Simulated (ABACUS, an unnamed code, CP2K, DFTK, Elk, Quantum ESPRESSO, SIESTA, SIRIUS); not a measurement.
## The bulk modulus of GaN

Symmetry: F-43m, No. 216, cubic system. Conventional cell: a = 4.507 Å, b = 4.507 Å, c = 4.507 Å, α = 90.00°, β = 90.00°, γ = 90.00°. Around Ga (site symmetry -43m) lie 4 N at 1.95 Å. N (site symmetry -43m) has 4 Ga at 1.95 Å as nearest neighbours.

The cell is a database's computed one, not the measured one.

```tsv
rung	level	program and potentials	cutoff (eV)	k mesh	smearing	core time	chip	bulk modulus (GPa)	notes
GGA	PBE	unnamed code, unnamed-code PAW (earlier soft set)	420	10 × 10 × 10	fermi-dirac 0.05	9.4 s	Intel Xeon	171.7	-
GGA	PBEsol	ABACUS, PseudoDojo NC SR 0.4.1 PBEsol standard, plane waves	1143	10 × 10 × 10	fermi-dirac 0.05	-	Intel Xeon 6975P-C Granite Rapids	187.8	-
GGA + dispersion	revPBE+D3(BJ)	Quantum ESPRESSO, PseudoDojo 0.4.1 SR PBE standard	1143	10 × 10 × 10	fermi-dirac 0.05	-	Arm Neoverse V1	181.0	potentials made for PBE
non-local van der Waals functional	rev-vdW-DF2	Quantum ESPRESSO, PseudoDojo 0.4.1 SR PBE standard	1143	10 × 10 × 10	fermi-dirac 0.05	-	AMD EPYC 9R45 Zen 5	177.4	potentials made for PBE
LDA	LDA	CP2K, GTH_POTENTIALS Ga GTH-PADE-q13, N GTH-PADE-q5; TZVP-MOLOPT-PBE-GTH basis	-	10 × 10 × 10	fermi-dirac 0.026	-	Arm Neoverse V1	199.6	atomic basis
non-local van der Waals functional	BEEF-vdW	Quantum ESPRESSO, PseudoDojo 0.4.1 SR PBE standard	1143	10 × 10 × 10	fermi-dirac 0.05	-	Arm Neoverse V1	166.9	potentials made for PBE
GGA	PBEsol	DFTK, PseudoDojo SR PBEsol 0.4.1 standard (PBEsol)	1143	10 × 10 × 10	fermi-dirac 0.05	-	Intel Xeon 6975P-C Granite Rapids	187.7	-
GGA	PBEsol	SIESTA, files PseudoDojo sr-pbesol-0.4.1-standard, DZP (energy shift 0.003 Ry; two zetas on semicore shells)	-	10 × 10 × 10	fermi-dirac 0.05	-	Arm Neoverse V1	190.5	atomic basis
GGA	PBEsol	SIRIUS, all-electron FP-LAPW, apw+lo standard	-	10 × 10 × 10	fermi-dirac 0.05	-	AMD EPYC 7571	188.5	-
LDA	LDA	Elk, all-electron APW+lo, large basis	-	10 × 10 × 10	fermi-dirac 0.05	-	AMD EPYC 9R45 Zen 5	(a)	-
GGA	PBEsol	Elk, all-electron APW+lo, large basis	-	10 × 10 × 10	fermi-dirac 0.05	-	Intel Xeon 6975P-C Granite Rapids	(b)	-
```

Times are single runs on shared hosts, so they are rough; meshes, cutoffs and the tasks' sizes weigh on the time. Task: equation of state. All rows: no spin polarisation. Smearing widths are in eV. Meshes are those of the run's cell of 2 atoms unless a note names another. Runs on faulty files, with rough fits or with known faults for this quantity aren't shown. No row holds spin-orbit coupling.

Question: Estimate the values left out from the other rows.

Answer: (a) 201.7 GPa; (b) 188.3 GPa.

Quantum ESPRESSO was version 7.5.
